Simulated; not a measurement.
Crystal: Ti3Al.

```xyz
4
Lattice="0.0000 3.2318 3.2318 3.2318 0.0000 3.2318 3.2318 3.2318 0.0000" Properties=species:S:1:pos:R:3 pbc="T T T"
Ti    0.0000    0.0000    0.0000
Ti    1.6159    1.6159    1.6159
Ti    4.8477    4.8477    4.8477
Al    3.2318    3.2318    3.2318
```

The cell comes from a database or a generator and needn't be the stable form of this composition.

Base run:

```yaml
Program: an electronic-structure code
Functional: LDA
Potentials_or_basis: all-electron LAPW, scalar-relativistic
Cutoff: 217 eV (chosen from the basis error)
Basis_error_allowed: 0.002 eV/atom
k_mesh: 7 × 7 × 7
Occupations: fermi-dirac, width 0.05 eV
Spin: no spin polarisation
```

Its results: pressure -8.6 GPa.

Q: The run is repeated on the same cell with these changes: functional from LDA to r2SCAN. What comes out?

A: Pressure -2.0 GPa.

Wall times with 4 atoms in the input: LDA band structure, 3.5 s; r2SCAN band structure, 4.5 s. They ran on 2 threads of AMD EPYC 9R45 (Zen 5). This isn't a like-for-like benchmark. The hosts were shared, so the times are rough. The program was a development build.
